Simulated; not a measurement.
The system is TiAu.

```
Au Ti
1.0
     3.25400    0.00000    0.00000
     0.00000    3.25400    0.00000
     0.00000    0.00000    3.25400
Au Ti
1 1
Cartesian
  0.0000 0.0000 0.0000
  1.6270 1.6270 1.6270
```

Measurements of this composition are mostly on another form, of space group No. 51.

```yaml
Program: an electronic-structure code
Task: single point
Functional: PBE
Potentials_or_basis: all-electron LAPW, scalar-relativistic
Cutoff: 245 eV (chosen from the basis error)
Basis_error_allowed: 0.001 eV/atom
k_mesh: 8 × 8 × 8
Occupations: fermi-dirac, width 0.05 eV
Spin: no spin polarisation
```

On this cell: pressure 1.2 GPa; largest force zero by symmetry; band gap on the k mesh none (metal or under the smearing width).

The same run follows on a disturbed copy (atoms moved at random, drawn with an rms of 0.05 Å):

```
CELL_PARAMETERS angstrom
3.25400 0.00000 0.00000
0.00000 3.25400 0.00000
0.00000 0.00000 3.25400
ATOMIC_POSITIONS crystal
Au 0.00425 0.98622 0.00739
Ti 0.50773 0.50290 0.50176
```

What does the disturbed cell give?

The energy (extrapolated to zero smearing) moves by +2.3 meV/atom; pressure 1.3 GPa; largest force 0.161 eV/Å; band gap on the k mesh none (metal or under the smearing width).

Forces in eV/Å, atoms in the order of the input:
```
Au   0.032  0.149 -0.052
Ti  -0.032 -0.149  0.052
```

Stress tensor (GPa, compression positive):
```
 1.35  0.03 -0.01
 0.03  1.32 -0.05
-0.01 -0.05  1.35
```

Of two timed runs behind this (PBE single point; inputs of 2 atoms), the shorter took 20 s of wall time and the longer 3.7 min, on one thread of Intel Xeon at 2.5 GHz (Skylake/Cascade Lake). Launch command: `dft run input.yaml --threads 1 --pin off --max-ram 3072MiB --backend cpu --events-out ev --progress --plain --runs-dir out`. The hosts were shared with other jobs. The program was a development build.
